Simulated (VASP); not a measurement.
# Local potentials: LVHAR left on beside LVTOT in the second step, whose file then holds the electrostatic part alone

LVTOT writes the whole local potential to LOCPOT, and LVHAR leaves out exchange and correlation.

Each of these inputs has this fault, where another one for the same material works. The last column compares the two results.

| Material | Functional | What happens |
|---|---|---|
| PbSe, Fm-3m (no. 225) | PBE | mean exchange-correlation potential 0.000 in place of -9.531 eV |
| PtSe₂, P-3m1 (no. 164) | PBEsol | mean exchange-correlation potential 0.000 in place of -10.806 eV |
| As, R-3m (no. 166) | PBE | mean exchange-correlation potential 0.000 in place of -9.966 eV |
| PbTe, Fm-3m (no. 225) | r2SCAN | mean exchange-correlation potential 0.000 in place of -9.816 eV |
| SnO₂, P4_2/mnm (no. 136) | LDA | mean exchange-correlation potential 0.000 in place of -11.799 eV |
| InP, F-43m (no. 216) | PBEsol | mean exchange-correlation potential 0.000 in place of -9.476 eV |
| BeTe, F-43m (no. 216) | PBEsol | mean exchange-correlation potential 0.000 in place of -9.398 eV |
| TiO₂, P4_2/mnm (no. 136) | PBE | mean exchange-correlation potential 0.000 in place of -11.398 eV |

The input for PbSe that works:

INCAR.step1:
```
SYSTEM = PbSe
PREC = Accurate
ENCUT = 500
EDIFF = 1E-6
ISMEAR = 0
SIGMA = 0.02
LASPH = .True.
LREAL = .False.
ALGO = Normal
NELM = 120
LWAVE = .True.
LCHARG = .False.
NBANDS = 17
KPAR = 2
GGA = PE
LVHAR = .True.
```

INCAR.step2, as INCAR.step1 but for:
```
- LWAVE = .True.
- LVHAR = .True.
+ ISTART = 1
+ LWAVE = .False.
+ LVTOT = .True.
```

KPOINTS:
```
Automatic mesh
0
Gamma
  6 6 6
  0 0 0
```

POSCAR:
```
PbSe
1.0
    0.0000000000      3.0606500000      3.0606500000
    3.0606500000      0.0000000000      3.0606500000
    3.0606500000      3.0606500000      0.0000000000
Pb Se
1 1
Direct
    0.0000000000      0.0000000000      0.0000000000
    0.5000000000      0.5000000000      0.5000000000
```

Commands (each step's output is kept before the next begins):
```
cat potpaw_PBE.64/Pb_d/POTCAR potpaw_PBE.64/Se/POTCAR > POTCAR
cp INCAR.step1 INCAR
mpirun -np 2 vasp_std > vasp.out
mv LOCPOT LOCPOT.hartree
cp INCAR.step2 INCAR
mpirun -np 2 vasp_std > vasp.out
mv LOCPOT LOCPOT.total
```

Changes against the working input:
```
(step 2)
+ LVHAR = True
```

The working inputs serve as the yardstick here. Their own meshes and cutoffs needn't be converged.

Run times: 24 timed runs behind this (inputs of 2 to 6 atoms) needed 4.5 s to 31 min of wall time each (median 18 s), on 2 to 4 MPI ranks of various AMD EPYC and Intel Xeon processors. Of these: PBEsol relaxation (3 runs, 2 to 3 atoms), 57 s to 3.8 min each on 2 to 4 MPI ranks; PBE relaxation (3 runs, 2 to 6 atoms), 2 to 7 min each on 2 to 4 MPI ranks; LDA relaxation (6 atoms), 5.9 min on 4 MPI ranks; r2SCAN relaxation (2 atoms), 31 min on 2 MPI ranks. This isn't a like-for-like benchmark. The hosts were shared, so the times are rough.
